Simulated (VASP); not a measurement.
Crystal: LaBi.

```xyz
2
Lattice="0.0000 3.2825 3.2825 3.2825 0.0000 3.2825 3.2825 3.2825 0.0000" Properties=species:S:1:pos:R:3 pbc="T T T"
La    0.0000    0.0000    0.0000
Bi    3.2825    3.2825    3.2825
```

```yaml
Program: VASP 6.6.1
Task: relaxation of cell and atoms
Functional: PBE
Potentials_or_basis: VASP PAW PBE potentials, release 64 (La, Bi_d)
Cutoff: 600 eV
k_mesh: 6 × 6 × 6
Occupations: fermi-dirac, width 0.02 eV
Spin: no spin polarisation
```

At the start: pressure 2.3 GPa; volume 35.37 Å³/atom.

Task: How do energy, volume and symmetry change on relaxing?

Result: Over 3 steps the energy falls by 10.5 meV/atom and the volume is 36.92 Å³/atom (+4.4 %); space group Fm-3m (No. 225, to 0.05 Å).

The path:
```tsv
step	energy change (eV)	largest force (eV/Å)	pressure (GPa)	volume (Å³)
1	0.0000	0.0000	2.27	70.74
2	-0.0120	0.0000	-1.31	75.99
3	-0.0210	0.0000	0.02	73.83
```

Final structure:
```cif
data_structure
_symmetry_space_group_name_H-M 'P 1'
_symmetry_Int_Tables_number 1
_cell_length_a 4.7089
_cell_length_b 4.7089
_cell_length_c 4.7089
_cell_angle_alpha 60.000
_cell_angle_beta 60.000
_cell_angle_gamma 60.000
_cell_volume 73.83
loop_
_atom_site_label
_atom_site_type_symbol
_atom_site_fract_x
_atom_site_fract_y
_atom_site_fract_z
_atom_site_occupancy
La1 La 0.00000 0.00000 0.00000 1
Bi1 Bi 0.50000 0.50000 0.50000 1
```

Run time: the PBE cell relaxation behind this (2 atoms in its input) took 2.4 min on one MPI rank of Intel Xeon Platinum 8488C (Sapphire Rapids). Launch command: `mpirun -np 1 vasp_std > vasp.out`. The host was shared with other jobs, which can slow a run.
